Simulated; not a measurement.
## MnV under compression and expansion

```
CELL_PARAMETERS angstrom
2.85577 0.00000 0.00000
0.00000 2.85577 0.00000
0.00000 0.00000 2.85577
ATOMIC_POSITIONS crystal
Mn 0.00000 0.00000 0.00000
V 0.50000 0.50000 0.50000
```

The cell is the one relaxed in the Materials Project (mp-316), not relaxed further here; entries there can be hypothetical.

Spin polarisation is left out, and whether a magnetic state lies lower isn't shown here.

Levels of theory: DFT, r2SCAN, all-electron LAPW, scalar-relativistic; DFT, r2SCAN, PAW with the program's default frozen-core files, scalar-relativistic.

For LAPW: a Γ-centred 14×14×14 k mesh, Fermi–Dirac smearing of 0.08 eV, basis error target 0.5 meV/atom, no spin polarisation. PAW takes a cutoff of 500 eV at this cell (files made with PBE, cores remade for this functional). The runs share mesh, smearing and spin set-up. Plane-wave (PAW) pressures include the program's estimate of the Pulay term.

The cell above is scaled evenly, with fractional coordinates and shape held.

```tsv
V/V(cell)	V (Å³/atom)	P, LAPW (GPa)	P, PAW (GPa)	free energy over the lowest listed, PAW (meV/atom)
0.9405	10.952	17.28	17.44	34.6
0.9800	11.412	4.78	4.91	3.1
1.0000	11.645	-0.63	-0.52	0.0
1.0200	11.878	-5.52	-5.42	4.4
1.0600	12.344	-13.88	-13.80	32.7
```

Task: What do Birch–Murnaghan fits to the pressures give?

Result: LAPW: V0 = 11.62 Å³/atom, B0 = 259 GPa, B0′ = 4.2; PAW: V0 = 11.62 Å³/atom, B0 = 260 GPa, B0′ = 4.2.

PAW's V0 lies 0.04 % from the all-electron value and its B0 0.1 %. Symmetry fixes shape and coordinates here, so this is the relaxed modulus.

Run times: 10 timed runs behind this (inputs of 2 atoms) needed 17 to 69 s of wall time each (median 52 s), on one thread (processor not recorded). The program was a development build.
